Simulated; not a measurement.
Levels of a Be5Au(1 0 0) slab: a plane-wave DFT calculation with the program.

Miller indices refer to the conventional cell of F-43m (No. 216), a = 6.113 Å, b = 6.113 Å, c = 6.113 Å, α = 90.00°, β = 90.00°, γ = 90.00°.

The slab has 16 planes, was cut to end in Au at the top (+c) and Be at the bottom, and its atoms stand where a relaxation without spin-orbit coupling left them. Listed are levels within 1.2 eV of the Fermi level, the 22 nearest at most. Weights are Löwdin projections on the datasets' atomic orbitals, as shares of the full norm: they are low for levels that spill into the vacuum or into shells that a dataset lacks. Two planes next to each face count as outer, 4 of 16 in all, so a level spread evenly over the slab has a weight near 0.25.

```xyz
24
Lattice="4.3228 0.0000 0.0000 0.0000 4.3228 0.0000 0.0000 0.0000 26.4645" Properties=species:S:1:pos:R:3 pbc="T T T"
Be    2.1614    1.1540    7.5416
Be    2.1614    3.1687    7.5416
Be    0.0000    2.1614    8.1388
Be    1.0525    0.0000    8.9299
Be    3.2703    0.0000    8.9299
Au    2.1614    2.1614    9.9431
Be    0.0000    3.2501   10.5097
Be    0.0000    1.0726   10.5097
Be    2.1614    0.0000   11.2426
Be    3.2432    2.1614   12.1035
Be    1.0795    2.1614   12.1035
Au    0.0000    0.0000   12.8617
Be    2.1614    1.0803   13.6395
Be    2.1614    3.2424   13.6395
Be    0.0000    2.1614   14.3805
Be    1.0832    0.0000   15.1729
Be    3.2395    0.0000   15.1729
Au    2.1614    2.1614   15.9125
Be    0.0000    3.2288   16.6650
Be    0.0000    1.0940   16.6650
Be    2.1614    0.0000   17.6421
Be    3.2381    2.1614   18.2870
Be    1.0847    2.1614   18.2870
Au    0.0000    0.0000   18.7231
```

Computed with DFT PBE, scalar-relativistic, plane waves, PAW.

Cutoff 420 eV; k points 8×8×1 on the computed 24-atom cell (Γ-centred); Gaussian smearing, width 0.10 eV; no spin polarisation. A dipole correction removes the field between periodic images along c.

Run with
```bash
dft run input.yaml --threads 4 --pin off --max-ram 10240MiB --backend cpu --events-out ev --progress --plain --runs-dir out
```

2.3 min on 4 threads of Arm Neoverse V2, on a shared host, peak memory 2.5 GiB

Levels at X (0.500, 0.000), in eV from the Fermi level, with weights (averaged over levels within 1.5 meV, which needn't be degenerate by symmetry):
```tsv
level	outer two planes of both faces
-0.492	0.31
-0.383	0.00
-0.157	0.25
0.479	0.07
1.063	0.00
```

Levels at Γ (0.000, 0.000), in eV from the Fermi level, with weights (averaged over levels within 1.5 meV, which needn't be degenerate by symmetry):
```json
{"level": "-1.197", "outer two planes of both faces": "0.04"}
{"level": "-0.805", "outer two planes of both faces": "0.05"}
{"level": "-0.752", "outer two planes of both faces": "0.10"}
{"level": "-0.650", "outer two planes of both faces": "0.14"}
{"level": "-0.374", "outer two planes of both faces": "0.01"}
{"level": "0.266", "outer two planes of both faces": "0.19"}
```

Levels at M (0.500, 0.500), in eV from the Fermi level, with weights (averaged over levels within 1.5 meV, which needn't be degenerate by symmetry):
```tsv
level	outer two planes of both faces
-1.039	0.04
-0.709	0.01
0.011	0.08
0.171	0.37
0.679	0.24
1.098	0.09
```

Bands cross the Fermi level. No listed level has a weight of 0.6 or more on the outer planes. The work function of the top face is 4.65 eV. Spin-orbit coupling is left out, which matters for the bands of heavy elements.
